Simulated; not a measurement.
**EuAl2Ga2: the effect of starting spin order**

The system is EuAl2Ga2.

```
Eu Ga Al
1.0
    -2.13615    2.13615    5.48061
     2.13615   -2.13615    5.48061
     2.13615    2.13615   -5.48061
Eu Ga Al
1 2 2
Direct
  0.00000 0.00000 0.00000
  0.38588 0.38588 0.00000
  0.61412 0.61412 0.00000
  0.25000 0.75000 0.50000
  0.75000 0.25000 0.50000
```

The cell is a database's computed one.

Alike in all runs:

| Property | Result |
| --- | --- |
| Program | unnamed code |
| Task | single point |
| Functional | PBE |
| Potentials or basis | built-in PAW |
| Cutoff | 420 eV (not typed: the program's choice for these potentials) |
| k mesh | 9 × 9 × 9 |
| Occupations | fermi-dirac, width 0.05 eV |

| starting spin order | spin | starting moments | energy over the lowest run (meV/atom) | pressure (GPa) | largest force (eV/Å) | final net moment (μB) | final largest site moment (μB) |
| --- | --- | --- | --- | --- | --- | --- | --- |
| spin off | no spin polarisation | - | ? | ? | ? | ? | ? |
| fm | collinear spin, ferromagnetic start | [7.0, 0.0, 0.0, 0.0, 0.0] μB | 0.0 | 1.1 | 0.10 | 6.99 | 6.77 |
| random | collinear spin, random start | [-0.91, 0.0, 0.0, 0.0, 0.0] μB | 0.0 | 1.1 | 0.10 | -6.99 | 6.77 |

Q: What does the run with starting spin order spin off give?

A: Energy over the lowest run 1398.2 meV/atom; pressure -1.5 GPa; largest force 0.23 eV/Å; final net moment 0.00 μB; final largest site moment 0.00 μB.

Timing: 3 timed runs behind this (PBE single point; inputs of 5 atoms) took 12 to 29 s of wall time each, on 2 threads of Arm Neoverse V2. Launch command: `dft run input.yaml --threads 2 --pin off --max-ram 5632MiB --backend cpu --events-out ev --progress --plain --runs-dir out`. The hosts were shared, and the program was a development build.
